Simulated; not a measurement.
All numbers below come from DFT PBE, scalar-relativistic, plane waves, PAW. All cells share a 420 eV cutoff and Γ-centred k meshes spaced at most about 0.3 Å⁻¹ (about 0.25 or finer for metals, 2π included). No spin polarisation.

Temperature and zero-point effects are left out.

Compare these two cells of Te₃As₂, each relaxed at this level.

A.

```xyz
10
Lattice="6.9026 0.0000 0.0000 0.0000 6.9026 0.0000 0.0000 0.0000 6.9026" Properties=species:S:1:pos:R:3 pbc="T T T"
Te    0.0000    3.4513    3.4513
Te    0.0000    3.4513    0.0000
Te    3.4513    0.0000    3.4513
Te    0.0000    0.0000    3.4513
Te    3.4513    0.0000    0.0000
Te    3.4513    3.4513    0.0000
As    1.7256    1.7256    1.7256
As    1.7256    5.1769    5.1769
As    5.1769    5.1769    1.7256
As    5.1769    1.7256    5.1769
```

B.

```xyz
5
Lattice="3.8513 0.0000 0.0000 0.0000 3.8513 0.0000 0.0000 0.0000 9.2411" Properties=species:S:1:pos:R:3 pbc="T T T"
Te    0.0000    0.0000    0.0000
Te    1.9257    1.9257    7.4681
Te    1.9257    1.9257    1.7730
As    0.0000    0.0000    4.6206
As    1.9257    1.9257    4.6206
```

Question: Which form is favoured at zero pressure, and by what margin per atom?

Answer: A is lower, by 68 meV/atom. A has space group Pn-3m (No. 224), 32.9 Å³/atom and no gap on its mesh; B has space group P4/mmm (No. 123), 27.4 Å³/atom and no gap. Counting all near atoms (for each partner element, those within 1.25 times its shortest distance or 1.15 times the sum of covalent radii, where it is the nearest in units of that sum or under 1.3; a plus sign parts groups by distance over the sum of covalent radii; a slash parts the counts of unlike sites), A has Te 8, As 6 and B has Te 10/8+4, As 4/6. The lower one is the more open, so pressure narrows the difference. Even the lower one lies +0.30 eV/atom against the reference forms of the elements (uncorrected), so neither is stable at this level. Both come from invented guesses. The lowest form computed isn't among them: it has space group C2/m (No. 12), 30.8 Å³/atom, is reached from a cell as deposited in COD and lies 0.32 eV/atom below the best shown.

These runs have no spin–orbit coupling, which can matter for Te. Cells relaxed within their symmetry can be saddle points. Some candidate types were left out of the draw beforehand, so a known form may be missing.
